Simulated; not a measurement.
CH2F2 on a (001) slab of MoS2 (R3m (No. 160)), 3 planes, outer planes S (top) and S (bottom), 1 a cell of 34.4 Å², relaxed and still whole (its atoms last):

```yaml
crystal:
  lattice:
    - [6.30590, 0.00000, 0.00000]
    - [-3.15295, 5.46107, 0.00000]
    - [0.00000, 0.00000, 23.38323]
  atoms:
    - { symbol: S, position: [0.66667, 0.33333, 0.34213] }
    - { symbol: S, position: [0.66667, 0.83333, 0.34213] }
    - { symbol: S, position: [0.16667, 0.33333, 0.34213] }
    - { symbol: S, position: [0.16667, 0.83333, 0.34213] }
    - { symbol: Mo, position: [0.33333, 0.16649, 0.40921] }
    - { symbol: Mo, position: [0.33343, 0.66696, 0.40909] }
    - { symbol: Mo, position: [0.83338, 0.16670, 0.40920] }
    - { symbol: Mo, position: [0.83351, 0.66684, 0.40923] }
    - { symbol: S, position: [0.66669, 0.33346, 0.47627] }
    - { symbol: S, position: [0.66637, 0.83323, 0.47625] }
    - { symbol: S, position: [0.16737, 0.33407, 0.47607] }
    - { symbol: S, position: [0.16686, 0.83319, 0.47629] }
    - { symbol: F, position: [0.72875, 0.03709, 0.65533] }
    - { symbol: C, position: [0.92918, 0.16787, 0.62109] }
    - { symbol: F, position: [0.01060, 0.01360, 0.60294] }
    - { symbol: H, position: [0.07500, 0.31619, 0.64634] }
    - { symbol: H, position: [0.87328, 0.23283, 0.58346] }
```

These are results of DFT PBE+D3(BJ), scalar-relativistic, plane waves, PAW, not measurements. Cutoff 420 eV; k points 3×3×1 on the computed 17-atom cell (Γ-centred); Gaussian smearing, width 0.05 eV; no spin polarisation. A dipole correction removes the field between periodic images along c.

It binds with 0.20 eV a molecule against the clean slab and the free molecule (no zero-point or thermal terms); its shortest contact is H–S 3.00 Å. Take first-order desorption with no barrier to adsorption, no reaction on the face and an assumed prefactor of 10^13 s⁻¹.

**Question.** How long does a molecule stay at 473 K?

**Answer.** τ = ν⁻¹·exp(E/k_BT) with k_BT = 0.0408 eV: E/k_BT = 4.9, so τ ≈ 1×10^-11 s. At about one hit a site a second (10⁻⁶ mbar) the coverage is near τ × 1 s⁻¹, so a layer needs more than atmospheric pressure.

**Question.** Where does its peak lie in a desorption experiment heated at 5 K/s?

**Answer.** The peak obeys E/(k_B·T_p²) = (ν/β)·exp(−E/k_BT_p). Solving gives T_p ≈ 79 K (E/k_BT_p = 29.3). An error of 0.1 eV in E moves it by about 40 K, and larger molecules have larger prefactors, which lowers it.

**Question.** Is this physisorption or chemisorption?

**Answer.** The tightest contact, C–S 3.64 Å, is 2.01 times the sum of covalent radii, and deformation and lateral interaction add up to -0.03 eV; under 0.01 e cross the plane between them. This is physisorption.

Wall times, where recorded: PBE+D3(BJ) single point (3 runs, 5 to 17 atoms), 1.9 to 11 s each on 4 threads; PBE+D3(BJ) cell relaxation (3 atoms), 31 s on one thread; PBE+D3(BJ) relaxation (5 runs, 5 to 17 atoms), 11 s to 4.3 min each on 4 threads. They ran on various Arm Neoverse and Intel Xeon processors. Launch command of the longest: `dft run input.yaml --threads 4 --pin off --max-ram 10240MiB --backend cpu --events-out ev --progress --plain --runs-dir out`. This isn't a like-for-like benchmark. The hosts were shared, so the times are rough. The program was a development build.
